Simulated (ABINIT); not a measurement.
Runs of ABINIT 10.8.3 (patched build) on HfPd. The structure is cubic, space group Pm-3m (No. 221). Conventional cell: a = 3.306 Å, b = 3.306 Å, c = 3.306 Å, α = 90.00°, β = 90.00°, γ = 90.00°. Around Hf (site symmetry m-3m) lie 8 Pd at 2.86 Å. Pd (site symmetry m-3m) has 8 Hf at 2.86 Å as nearest neighbours. The cell comes from a database or a generator and needn't be the stable form of this composition.

| task | level | potentials or basis | k mesh | cutoff (eV) | fine-grid cutoff | mesh quality | gap on the mesh (eV) | pressure (GPa) | V0 of scaled cells (Å³/atom) | B0 (GPa) |
| --- | --- | --- | --- | --- | --- | --- | --- | --- | --- | --- |
| single point | LDA | JTH PAW LDA v2.0 | 3 × 3 × 3 | 626 | 1224.51 eV | coarse | none | -10.4 | - | - |
| band structure | PBE | PseudoDojo NC SR PBE v0.5 standard | 8 × 8 × 8 | 1116 | - | not flagged | none | 3.6 | - | - |
| single point | PBEsol | JTH PAW PBE v2.0 | 5 × 5 × 5 | 626 | 1224.51 eV | coarse | none | -2.3 | - | - |
| single point | LDA | JTH PAW LDA v2.0 | 10 × 10 × 10 | 626 | 1224.51 eV | not flagged | none | -8.5 | - | - |
| equation of state | PBEsol | JTH PAW PBE v2.0 | 8 × 8 × 8 | 490 | 979.61 eV | not flagged | - | - | 17.72 | 169 |
| band structure | rPW86PBE | JTH PAW PBE v2.0 | 8 × 8 × 8 | 626 | 1224.51 eV | not flagged | none | 9.8 | - | - |
| band structure | LDA | JTH PAW LDA v2.0 | 8 × 8 × 8 | 626 | 1224.51 eV | not flagged | none | -8.1 | - | - |
| single point | PBE | JTH PAW PBE v2.0 | 3 × 3 × 3 | 626 | 1224.51 eV | coarse | none | (a) | - | - |
| equation of state | LDA | JTH PAW LDA v2.0 | 8 × 8 × 8 | 490 | 979.61 eV | not flagged | - | - | (b) | 182 |
| equation of state | WC | JTH PAW PBE v2.0 | 8 × 8 × 8 | 626 | 1224.51 eV | not flagged | - | - | 17.79 | 166 |
| equation of state | LDA | JTH PAW LDA v2.0 | 8 × 8 × 8 | 626 | 1224.51 eV | not flagged | - | - | 17.20 | (c) |
| single point | LDA | JTH PAW LDA v2.0 | 6 × 6 × 6 | 626 | 1224.51 eV | not flagged | none | -8.3 | - | - |

Alike in all rows: no spin polarisation; cell as given; smearing fermi-dirac 0.05 eV.

Question: Estimate the missing entries.

Answer: (a) 0.5; (b) 17.21; (c) 179.

Caveats: some runs use coarse meshes; the PAW data sets were made with another functional, which shifts forces and pressure a little (some runs); pressures at fixed basis lie under the slope of the energies (some runs); spin-orbit coupling is left out, which moves the levels of the heavy elements (some runs).

A k mesh can miss the band edges, and the runs leave out spin-orbit coupling on Hf, Pd.

A gap of «none» marks a metal or a gap under the smearing width.

Time and hardware: 12 timed runs behind this (inputs of 2 atoms) took 10 s to 6.4 min of wall time each (median 1.8 min), on one thread of Arm Neoverse V1. For example: PBE single point, 14 s; PBEsol single point, 43 s; LDA band structure, 92 s; PBE band structure, 2.3 min; LDA equation of state (2 runs), 3.6 to 5.9 min each; WC equation of state, 6.4 min. Launch command: `abinit run.abi > log 2>&1`. This isn't a like-for-like benchmark. The hosts were shared with other jobs, which can slow a run.
